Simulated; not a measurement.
# CdO: what symmetry allows forces and stress to be

```yaml
crystal:
  lattice:
    - [3.46301, 0.00000, 0.00000]
    - [-1.73151, 2.99906, 0.00000]
    - [0.00000, 0.00000, 5.95970]
  atoms:
    - { symbol: Cd, position: [0.66667, 0.33333, 0.51612] }
    - { symbol: Cd, position: [0.33333, 0.66667, 0.01612] }
    - { symbol: O, position: [0.66667, 0.33333, 0.86878] }
    - { symbol: O, position: [0.33333, 0.66667, 0.36878] }
```

Level of theory: DFT PBEsol, scalar-relativistic, plane waves, PAW.

Cutoff 420 eV; k points 15×15×8 on the computed 4-atom cell (Γ-centred); Gaussian smearing, width 0.10 eV; no spin polarisation.

This distorted cell has space group P6_3mc, with 12 operations.

Problem. Without a calculation: in which directions can each atom feel a force?

Solution. A force must be left unchanged by every operation that keeps its atom in place, so it lies in the space that those operations leave fixed. Atoms that the group maps onto each other feel forces of one size.
| atom | site symmetry | operations at the site | equivalent to atom | allowed force (Cartesian) |
| --- | --- | --- | --- | --- |
| Cd1 | 3m. | 6 | 1 | along (0.00, 0.00, 1.00) |
| Cd2 | 3m. | 6 | 1 | along (0.00, 0.00, 1.00) |
| O3 | 3m. | 6 | 3 | along (0.00, 0.00, 1.00) |
| O4 | 3m. | 6 | 3 | along (0.00, 0.00, 1.00) |

That leaves 2 independent force components of 12, tied by 1 condition that the forces sum to zero, so 1 remains. A relaxation in this cell that keeps the symmetry moves the atoms in these directions alone.

Problem. And the stress tensor?

Solution. It must be invariant under the point group, which leaves 2 independent components: yz, xz, xy vanish; xx = yy.

Problem. Do the computed values obey this?

Solution. Yes. Forces (eV/Å):
```
Cd1  0.000  0.000 -0.425
Cd2  0.000  0.000 -0.425
O3   0.000  0.000  0.425
O4   0.000  0.000  0.425
```

Stress (GPa, compression positive, xx yy zz yz xz xy): 3.65 3.65 5.13 0.00 0.00 0.00. The program imposes the same operations on density, forces and stress, so this confirms the analysis and is no independent test of the calculation.

This wurtzite form isn't the usual stable structure of the compound.

The PBEsol single point behind this (4 atoms in its input) took 31 s on one thread (processor not recorded). Command: `dft run input.yaml --threads 1 --pin off --max-ram 1331MiB --backend cpu --events-out ev --progress --plain --runs-dir out`. The program was a development build.
